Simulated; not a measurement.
Electric field gradients in NaTaO₃

```yaml
crystal:
  lattice:
    - [3.93100, 0.00000, 0.00000]
    - [0.00000, 3.93100, 0.00000]
    - [0.00000, 0.00000, 3.93100]
  atoms:
    - { symbol: Na, position: [0.00000, 0.00000, 0.00000] }
    - { symbol: Ta, position: [0.50000, 0.50000, 0.50000] }
    - { symbol: O, position: [0.50000, 0.50000, 0.00000] }
    - { symbol: O, position: [0.00000, 0.50000, 0.50000] }
    - { symbol: O, position: [0.50000, 0.00000, 0.50000] }
```

Atom numbers follow the list: Na1, Ta2, O3, O4, O5.

The geometry is COD entry 1542125, unchecked; take it as a test cell.

Levels of theory: DFT, PBE, all-electron PAW with datasets made for the crystal, scalar-relativistic; DFT, PBE, PAW with the program's default frozen-core files, scalar-relativistic.

For the crystal-made all-electron datasets (AE datasets): a Γ-centred 5×5×5 k mesh, Fermi–Dirac smearing of 0.03 eV, cutoff 540 eV (chosen by the program for this cell), no spin polarisation. PAW takes a cutoff of 420 eV at this cell. The runs share mesh, smearing and spin set-up.

No spin–orbit coupling: at heavy atoms the gradients can be off by tens of per cent for that reason.

Vzz is the principal value of largest size of the traceless field-gradient tensor, in 10²¹ V/m², and η = (Vxx − Vyy)/Vzz with |Vzz| ≥ |Vyy| ≥ |Vxx|.

| site | site symmetry | Vzz (η), AE datasets | Vzz (η), PAW |
| --- | --- | --- | --- |
| Na1 | m-3m | 0 (under 0.004) | 0 (under 0.004) |
| Ta2 | m-3m | 0 (under 0.004) | 0 (under 0.004) |
| O3 | 4/mm.m | 0.95 (η = 0.00) | 1.04 (η = 0.00) |

The Cartesian tensor at O3 from AE datasets, in 10²¹ V/m²:

```
-0.48  0.00  0.00
 0.00 -0.48  0.00
 0.00  0.00  0.95
```

(1) Taking Q(O-17) = -0.0256 b, what quadrupole coupling constant follows at O3 from AE datasets?

Answers

(1) Cq = eQVzz/h = 24.180 MHz × -0.0256 × (0.95) = -0.588 MHz.

Of two timed runs behind this (inputs of 5 atoms), the shorter took 37 s of wall time and the longer 42 s, on 2 threads (processor not recorded). The program was a development build.
